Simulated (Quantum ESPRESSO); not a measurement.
**LaBi under changes of volume**

One of the cells (35.368 Å³/atom); the others are scaled copies at fixed shape and fractional positions:

```xyz
2
Lattice="0.0000 3.2825 3.2825 3.2825 0.0000 3.2825 3.2825 3.2825 0.0000" Properties=species:S:1:pos:R:3 pbc="T T T"
Bi    3.2825    3.2825    3.2825
La    0.0000    0.0000    0.0000
```

```yaml
Program: Quantum ESPRESSO 7.5
Functional: PBE
Potentials_or_basis: PseudoDojo 0.4 SR PBE stringent
Cutoff: 1497 eV
Density_cutoff: 5987 eV
k_mesh: 7 × 7 × 7
Occupations: fermi-dirac, width 0.05 eV
Spin: no spin polarisation
```

```tsv
volume (Å³/atom)	energy over the lowest point (meV/atom)	pressure (GPa)
33.246	?	?
33.954	40.88	4.7
34.661	22.83	3.4
35.368	10.36	2.2
36.076	2.92	1.1
36.783	0.00	0.2
37.490	1.15	-0.7
```

**Question.** What does the run at 33.246 Å³/atom give?

**Answer.** Energy over the lowest point 65.13 meV/atom; pressure 6.2 GPa.

Worked out: A Birch-Murnaghan fit of order 3 (a polynomial in V^(-2/3)) to the other rows has its minimum at 36.93 Å³/atom with B0 = V·E''(V) = 47 GPa and B' = 4.5. It gives 65.20 meV/atom at 33.246 Å³/atom, against the run's 65.13, and -dE/dV = 6.3 GPa, against 6.2.

Energies are extrapolated to zero smearing.

Run times: 7 timed runs behind this (PBE single point; inputs of 2 atoms) took 63 to 70 s of wall time each (median 64 s), on one thread of Arm Neoverse V2. Launch command: `OMP_NUM_THREADS=1 pw.x -in pw.in > pw.out`. The hosts were shared, so the times are rough.
